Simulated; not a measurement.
The system is MnV.

```
Mn V
1.0
     2.90000    0.00000    0.00000
     0.00000    2.90000    0.00000
     0.00000    0.00000    2.90000
Mn V
1 1
Direct
  0.00000 0.00000 0.00000
  0.50000 0.50000 0.50000
```

Base run:

* Program: an electronic-structure code
* Functional: PBE
* Potentials or basis: built-in PAW
* Cutoff: 420 eV (not typed: the program's choice for these potentials)
* k mesh: 8 × 8 × 8
* Occupations: fermi-dirac, width 0.05 eV
* Spin: collinear spin, ferromagnetic start
* Starting moments: [2.0, 1.0] μB
* Fixed moment: 3 μB

Its results: pressure 15.8 GPa; site moments Mn +2.36; V +0.39 μB.

Task: After a change of settings the same cell gave: pressure 106.1 GPa; site moments Mn +4.40; V +3.05 μB. Which change was it?
A. fixed moment from 3 μB to 9 μB; moments at the start from [2.0, 1.0] to [6.0, 3.0]
B. fixed moment from 3 μB to 12 μB; moments at the start from [2.0, 1.0] to [8.0, 4.0]
C. fixed moment from 3 μB to 1.5 μB; moments at the start from [2.0, 1.0] to [1.0, 0.5]
D. fixed moment from 3 μB to 6 μB; moments at the start from [2.0, 1.0] to [4.0, 2.0]

Result: A.

Caveats: the total moment is fixed, so each spin has its own Fermi level; the thresholds are loose for stress; the pressure on the cell as given is tens of GPa (some runs).

Timing: 7 timed runs behind this (PBE single point; inputs of 2 atoms) took 1.6 to 2.2 s of wall time each (median 1.8 s), on 2 threads of Arm Neoverse V1. Launch command: `dft run input.yaml --threads 2 --pin off --max-ram 5632MiB --backend cpu --events-out ev --progress --plain --runs-dir out`. The hosts were shared, and the program was a development build.
